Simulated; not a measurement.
CsAu (Pm-3m) from a database of computed structures, relaxed with r2SCAN in a PAW code: space group Pm-3m (No. 221), cubic; conventional cell a = 4.277 Å, 39.11 Å³ an atom. Cs has 8 Au at 3.70 Å; Au has 8 Cs at 3.70 Å. The primitive cell holds 2 atoms in 78.22 Å³. No magnetic order and no zero-point or thermal motion.

Computed values: PBE gives a gap of 0.99 eV and PBE0 (25 % exact exchange) 1.78 eV; one over PBE's mean ε∞ is 0.185. HSE06+SOC (4×4×4) gives a least gap of 1.16 eV and a least direct gap of 1.47 eV. r2SCAN's ε∞ is 5.09.

Task: What is the density?

Result: The cell holds 1 Cs, 1 Au: M = 1×132.905 + 1×196.967 = 329.87 u in V = 78.22 Å³. ρ = 1.66054 × M/V = 1.66054 × 329.87/78.22 = 7.003 g/cm³, for the static r2SCAN lattice.

Task: Taking the gap as linear in the share of unscreened exchange, estimate the gap of the hybrid whose share is 1/ε∞.

Result: The slope is (1.78 − 0.99)/0.25 = 3.16 eV per unit share, so E_g ≈ 0.99 + 3.16 × 0.185 = 1.57 eV. The run with that share gives 1.57 eV (4×4×4 mesh), 0.00 eV from the straight line.

Task: At what wavelength does absorption set in by HSE06+SOC, excitons left aside?

Result: λ = 1239.84 eV nm/E: 1069 nm for the least gap, where it needs phonons and is weak, and 843 nm for direct transitions. That lies in the infrared.

Task: What refractive index and reflectivity at normal incidence follow, below the gap and above the phonons?

Result: n = √5.09 = 2.256; R = ((n − 1)/(n + 1))² = (1.256/3.256)² = 14.9 % a face.

Only the levels marked +SOC include spin-orbit coupling.

The meshes of the hybrids are coarse, so their gaps aren't converged to the digits shown.

Run times: 9 timed runs behind this (inputs of 2 atoms) took 2 s to 5.4 min of wall time each (median 28 s), on 2 threads of Arm Neoverse N1. Among them: PBE band structure, 3.1 s; PBE relaxation, 5.5 s; r2SCAN relaxation, 17 s; PBE0 single point, 67 s. Launch command: `dft run input.yaml --threads 2 --pin off --max-ram 2211MiB --backend cpu --events-out ev --progress --plain --runs-dir out`. Each time covers all that its run computed. The hosts were shared with other jobs. The program was a development build.
